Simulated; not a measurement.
KPt:

```
Pt K
1.0
     3.02643    0.00988   -0.01706
    -1.50466    2.58984   -0.07102
    -0.03038   -0.16362    5.31386
Pt K
1 1
Direct
  0.66667 0.33333 0.00000
  0.00000 0.00000 0.50000
```

The cell comes from a database or a generator and needn't be the stable form of this composition.

The cell isn't the ideal one: cell strained at random at fixed volume.

| Property | Result |
| --- | --- |
| Program | unnamed code |
| Task | relaxation of cell and atoms |
| Functional | PBEsol |
| Potentials or basis | all-electron LAPW, scalar-relativistic |
| Basis error allowed | 0.001 eV/atom |
| k mesh | 10 × 10 × 5 |
| Occupations | methfessel-paxton, width 0.1 eV |
| Spin | no spin polarisation |

At the start: volume 20.84 Å³/atom.

Task: Where does the relaxation end?

Result: Over 7 steps the energy falls by 25.7 meV/atom and the volume is 19.53 Å³/atom (-6.3 %); space group P-6m2 (No. 187, to 0.05 Å).

The path:
```
step  energy change (eV)  largest force (eV/Å)  volume (Å³)
   1              0.0000                0.0250        41.69
   2             -0.0454                0.0085        38.31
   3             -0.0496                0.0024        39.21
   4             -0.0504                0.0020        39.10
   5             -0.0513                0.0008        39.06
   6             -0.0513                0.0011        39.06
   7             -0.0514                0.0007        39.06
```

Final structure:
```
CELL_PARAMETERS angstrom
2.91900 0.00016 -0.00037
-1.45936 2.52505 -0.00203
-0.00009 -0.00132 5.29882
ATOMIC_POSITIONS crystal
Pt 0.66605 0.33225 0.00000
K 0.00062 0.00109 0.50000
```

The PBEsol cell relaxation behind this (2 atoms in its input) took 11 min of wall time on one thread of Intel Xeon at 2.7 GHz, with a peak memory of 0.84 GiB. The command was `dft run input.yaml --threads 1 --pin off --max-ram 3072MiB --backend cpu --events-out ev --progress --plain --runs-dir out`. The host was shared with other jobs. The program was a development build.
